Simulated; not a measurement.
# MoPt: the effect of functional

Crystal: MoPt.

```
CELL_PARAMETERS angstrom
2.84016 0.00000 0.00000
-1.42008 2.45965 0.00000
0.00000 0.00000 4.55707
ATOMIC_POSITIONS crystal
Pt 0.33333 0.66667 0.50000
Mo 0.66667 0.33333 0.00000
```

The cell comes from a database or a generator and needn't be the stable form of this composition.

The cell isn't the ideal one: volume scaled by 1.02.

Alike in all runs:

```yaml
Program: an electronic-structure code
Task: single point
Potentials_or_basis: all-electron LAPW, scalar-relativistic
Basis_error_allowed: 0.001 eV/atom
k_mesh: 11 × 11 × 6
Occupations: fermi-dirac, width 0.05 eV
Spin: no spin polarisation
```

Question: One run gave: pressure -20.1 GPa. Which functional did it use?
A. r2SCAN
B. LDA
C. PBEsol

Answer: B.

```csv
functional,cutoff,pressure (GPa)
LDA,255 eV (chosen from the basis error),-20.1
PBEsol,256 eV (chosen from the basis error),-15.4
r2SCAN,256 eV (chosen from the basis error),-11.3
```

Runs at the PBE level aren't shown here.

Wall time of the runs with 2 atoms in the input: LDA single point, 95 s; PBEsol single point, 96 s; r2SCAN single point, 1.8 min. They ran on one thread of Arm Neoverse N1. Each time covers all that its run computed. The hosts were shared with other jobs. The program was a development build.
